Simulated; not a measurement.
**PbS: the effect of functional**

PbS:

```
Pb S
1.0
     2.09848    1.21156    3.42875
    -2.09848    1.21156    3.42875
     0.00000   -2.42312    3.42875
Pb S
1 1
Direct
  0.98057 0.98057 0.98057
  0.47504 0.47504 0.47504
```

The cell is a database's computed one.

The cell isn't the ideal one: volume scaled by 0.98.

Alike in all runs:

| Item | Value |
| --- | --- |
| Program | unnamed code |
| Task | single point |
| Potentials or basis | all-electron LAPW, scalar-relativistic |
| Basis error allowed | 0.001 eV/atom |
| k mesh | 8 × 8 × 8 |
| Occupations | fermi-dirac, width 0.05 eV |
| Spin | no spin polarisation |

```csv
functional,cutoff,gap on the mesh (eV),pressure (GPa),largest force (eV/Å)
LDA,182 eV (chosen from the basis error),?,?,?
PBEsol,182 eV (chosen from the basis error),0.28,-1.0,0.02
r2SCAN,181 eV (chosen from the basis error),0.64,1.2,0.02
```

Task: What does the run with functional LDA give?

Result: gap on the mesh 0.26 eV; pressure -2.7 GPa; largest force 0.01 eV/Å.

Caveats: spin-orbit coupling is left out, which as a rule narrows the gap of such compounds by several tenths of an eV.

A k mesh can miss the band edges.

Runs at the PBE level aren't shown here.

Wall time of the runs with 2 atoms in the input: LDA single point, 14 s; PBEsol single point, 14 s; r2SCAN single point, 19 s. They ran on one thread of Intel Xeon Platinum 8488C (Sapphire Rapids). Each time covers all that its run computed. The hosts were shared with other jobs. The program was a development build.
